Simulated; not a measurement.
Input and command of a calculation (plane waves; scalar-relativistic PAW potentials unless the input names others):

```yaml
crystal:
  lattice:
    - [1.4021288975, 0.8095194964, 6.9742947559]
    - [-1.4021288975, 0.8095194964, 6.9742947559]
    - [0.0, -1.6190389929, 6.9742947559]
  atoms:
    - { symbol: Ni, position: [0.0, 0.0, 0.0] }
    - { symbol: O, position: [0.621211, 0.621211, 0.621211] }
    - { symbol: O, position: [0.378789, 0.378789, 0.378789] }
basis:
  ecutwfc: 420
kpoints:
  mp_grid: { grid: [12, 12, 12] }
hamiltonian:
  xc: pbe
  dispersion: d3bj
  hubbard: { sites: [{ species: Ni, l: d, u_eff: 6.2 }] }
scf:
  occupations: { method: tetrahedron_uncorrected }
output:
  forces: true
  eigenvalues: true
  stress: true
relax:
  adjacent_minimum: "off"
  f_tol: 0.01
  max_steps: 40
```

```bash
dft run input.yaml --threads 1 --pin off --max-ram 2560MiB --backend cpu --events-out ev --progress --plain --runs-dir out
```

Abridged log:
```
Warning: relax: with tetrahedron occupations the Hellmann–Feynman forces and the energy need not agree along the walk (scf.occupations.method in the input reference, under Limitations); prefer a smearing scheme for the relaxation and re-run the relaxed geometry with tetrahedron occupations for the final energies/DOS
Warning: output.stress: scf.convergence.dr2_threshold = 1e-7 eV (the SCF's general default) is looser than the 3e-10 eV advised for a printed stress (1e-10 eV for each atom of the cell: 3). ...
Basis set: ecut = 420 eV, 941 PW (Γ), FFT grids on a1−a3, a2−a3, a3, exchange–correlation on 40×40×96 points (8 copies of the dense FFT grid, shifted against one another)
Bands: 19, of which v1, the nominal top of the filled ones, is band 15 counted from 1 (14 counted from 0)
Symmetry: 12 space group operations
k-points: 189 of 1728
SCF iter   1: F=—  HF=-6973.929223 eV  |F-HF|=—  |Δ(HF+E_count)|=         —  Δρ=3.31e-1  dr2=4.32e1  ethr=3.10e-3  ⟨swp⟩=6.4  Hψ=18041  notcnv=0
SCF iter   2: F=—  HF=-7004.749684 eV  |F-HF|=—  |Δ(HF+E_count)|=    3.08e1  Δρ=8.19e-1  dr2=2.56e2  ethr=3.10e-3  ⟨swp⟩=5.4  Hψ=13263  notcnv=0  defer=1  recentre
SCF iter   3: F=—  HF=-6968.234541 eV  |F-HF|=—  |Δ(HF+E_count)|=    3.65e1  Δρ=6.68e-2  dr2=6.23e-1  ethr=3.10e-3  ⟨swp⟩=4.2  Hψ=12292  notcnv=0  defer=23
SCF iter   4: F=—  HF=-6968.737830 eV  |F-HF|=—  |Δ(HF+E_count)|=   5.03e-1  Δρ=3.64e-2  dr2=3.08e-1  ethr=2.08e-3  ⟨swp⟩=3.1  Hψ=8255  notcnv=0
SCF iter   5: F=—  HF=-6968.879999 eV  |F-HF|=—  |Δ(HF+E_count)|=   1.42e-1  Δρ=2.32e-2  dr2=2.49e-1  ethr=1.03e-3  ⟨swp⟩=3.5  Hψ=7339  notcnv=0
SCF iter   6: F=—  HF=-6968.863950 eV  |F-HF|=—  |Δ(HF+E_count)|=   1.60e-2  Δρ=1.08e-2  dr2=5.03e-2  ethr=8.31e-4  ⟨swp⟩=2.2  Hψ=5150  notcnv=0
SCF iter   7: F=—  HF=-6968.861759 eV  |F-HF|=—  |Δ(HF+E_count)|=   2.19e-3  Δρ=8.26e-3  dr2=2.43e-2  ethr=1.68e-4  ⟨swp⟩=2.8  Hψ=5294  notcnv=0
SCF iter   8: F=—  HF=-6968.866303 eV  |F-HF|=—  |Δ(HF+E_count)|=   4.54e-3  Δρ=2.70e-3  dr2=3.78e-3  ethr=8.10e-5  ⟨swp⟩=4.2  Hψ=7250  notcnv=0
   ...
SCF iter   1: F=—  HF=-6968.869138 eV  |F-HF|=—  |Δ(HF+E_count)|=         —  Δρ=1.81e-3  dr2=1.12e-3  ethr=3.84e-5  ⟨swp⟩=2.8  Hψ=7585  notcnv=0
SCF iter   2: F=—  HF=-6968.870215 eV  |F-HF|=—  |Δ(HF+E_count)|=   1.08e-3  Δρ=5.59e-3  dr2=1.15e-2  ethr=3.74e-6  ⟨swp⟩=3.5  Hψ=8777  notcnv=0
SCF iter   3: F=—  HF=-6968.869013 eV  |F-HF|=—  |Δ(HF+E_count)|=   1.20e-3  Δρ=4.56e-4  dr2=4.46e-5  ethr=3.74e-6  ⟨swp⟩=3.7  Hψ=7597  notcnv=0
SCF iter   4: F=—  HF=-6968.869012 eV  |F-HF|=—  |Δ(HF+E_count)|=   9.64e-7  Δρ=1.37e-4  dr2=1.92e-6  ethr=1.49e-7  ⟨swp⟩=2.6  Hψ=6005  notcnv=0
SCF iter   5: F=-6968.869013 eV  HF=-6968.869013 eV  |F-HF|=8.59e-8  |Δ(HF+E_count)|=   1.31e-6  Δρ=2.32e-5  dr2=1.58e-7  ethr=1.43e-9  ⟨swp⟩=5.1  Hψ=14762  notcnv=0
SCF 3 converged in 5 iterations: F = -6968.869013 eV  dr2 = 1.58e-7
relax step   3: F+E_penalty+E_count = -6968.86901309 eV  Δ(F+E_penalty+E_count) = -3.779e-4 eV  max|allowed force component| = 9.342e-4 eV/Å  Δτ_max = 0.0045 Å  (5 SCF iters, dr2 threshold 4.29e-7 eV, accepted)
SCF iter   1: F=—  HF=-6968.869013 eV  |F-HF|=—  |Δ(HF+E_count)|=         —  Δρ=2.32e-5  dr2=1.58e-7  ethr=5.25e-10  ⟨swp⟩=2.6  Hψ=12636  notcnv=0
SCF iter   2: F=—  HF=-6968.869013 eV  |F-HF|=—  |Δ(HF+E_count)|=   1.39e-7  Δρ=6.09e-5  dr2=1.28e-6  ethr=5.25e-10  ⟨swp⟩=3.7  Hψ=8023  notcnv=0  recentre
SCF iter   3: F=-6968.869013 eV  HF=-6968.869013 eV  |F-HF|=6.62e-8  |Δ(HF+E_count)|=   1.26e-7  Δρ=1.80e-5  dr2=9.57e-8  ethr=3.33e-10  ⟨swp⟩=3.3  Hψ=17099  notcnv=0
SCF 4 converged in 3 iterations: F = -6968.869013 eV  dr2 = 9.57e-8
relax step   4: F+E_penalty+E_count = -6968.86901312 eV  Δ(F+E_penalty+E_count) = -3.320e-8 eV  max|allowed force component| = 9.927e-4 eV/Å  Δτ_max = 0.0000 Å  (3 SCF iters, accepted)
SCF converged after 3 iterations
Free energy (F): -6968.869013 eV
Harris-Foulkes:  -6968.869013 eV  (|F-HF|=6.62e-8)
Internal energy: -6968.869013 eV  (E = F + TS)
E sigma→0 (E₀):  -6968.869013 eV
Fermi energy:    1.248801 eV
  E_disp       = -0.338724  (pairwise vdW)
--- Forces (eV/Å), atoms counted from 1 ---
  atom   1  Ni     0.00000000     0.00000000     0.00000000
  atom   2  O      0.00000000     0.00000000    -0.00099274
  atom   3  O      0.00000000     0.00000000     0.00099274
--- Stress (GPa, compression-positive) ---
       -0.039788       0.000000       0.000000
        0.000000      -0.039788       0.000000
        0.000000       0.000000      -0.405100
  P = ⅓ Tr σ = -0.1616 GPa (-1.616 kbar)
Occupation matrices written to <dir>
--- Relaxed structure (4 steps of the walk, 4 accepted, 0 SCFs on fresh bases) ---
  F+E_penalty+E_count = -6968.86901312 eV   max|allowed force component| = 9.927e-4 eV/Å
  atoms:
    - { symbol: Ni, position: [0.0, 0.0, 0.0] }
    - { symbol: O, position: [0.62079798, 0.62079798, 0.62079798] }
    - { symbol: O, position: [0.37920201, 0.37920201, 0.37920201] }
```

Apart from outputs and empty bands, the input differs from a reference run on usual settings in scf.occupations.width: 0.02 → not typed; scf.occupations.method: "gaussian" → "tetrahedron_uncorrected". The reference, at the same start, ended its own course with pressure -0.17 GPa, largest force 0.001 eV/Å, gap on the mesh 1.86 eV. This run converged in 24 SCF iterations over all its steps (reference: 24) with an energy at zero smearing within 0.01 meV/atom of the reference's, pressure -0.16 GPa, largest force 0.001 eV/Å, gap on the mesh 1.86 eV.

The run took 21 s on 1 thread of Intel(R) Xeon(R) 6975P-C (Granite Rapids) (shared host), peak memory 0.57 GiB.